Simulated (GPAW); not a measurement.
Crystal: ZnO (zincite).

```
CELL_PARAMETERS angstrom
3.24931 0.00000 0.00000
-1.62465 2.81398 0.00000
0.00000 0.00000 5.20571
ATOMIC_POSITIONS crystal
Zn 0.66667 0.33333 0.00000
Zn 0.33333 0.66667 0.50000
O 0.33333 0.66667 0.87901
O 0.66667 0.33333 0.37901
```

- Program: GPAW 26.7.0
- Task: relaxation of cell and atoms
- Functional: PBEsol
- Dispersion: D3
- Potentials or basis: PAW data sets generated in the run's folder for this functional
- Cutoff: 800 eV
- Basis: pw
- k mesh: 6 × 6 × 4
- Occupations: fermi-dirac, width 0.05 eV
- Spin: no spin polarisation

At the start: pressure -3.0 GPa; volume 11.90 Å³/atom.

Task: Where does the relaxation end?

Result: Over 5 steps the energy falls by 2.4 meV/atom and the volume is 11.65 Å³/atom (-2.1 %); space group P6_3mc (No. 186, to 0.05 Å).

Step by step:
```
step  energy change (eV)  largest force (eV/Å)  pressure (GPa)  volume (Å³)
   1              0.0000                0.0637           -2.96        47.60
   2             -0.0022                0.0486           -2.65        47.49
   3             -0.0094                0.0531           -0.21        46.66
   4             -0.0095                0.0420           -0.21        46.66
   5             -0.0098                0.0017           -0.01        46.59
```

Final structure:
```
CELL_PARAMETERS angstrom
3.22292 0.00000 0.00000
-1.61146 2.79113 0.00000
0.00000 0.00000 5.17926
ATOMIC_POSITIONS crystal
Zn 0.66667 0.33333 0.99943
Zn 0.33333 0.66667 0.49943
O 0.33333 0.66667 0.87958
O 0.66667 0.33333 0.37958
```

Caveat: the real-space grid changes only in steps as the cell moves.

Run time: the PBEsol+D3 cell relaxation behind this (4 atoms in its input) needed 2.6 min on one thread of Arm Neoverse V2. The host was shared with other jobs, which can slow a run.
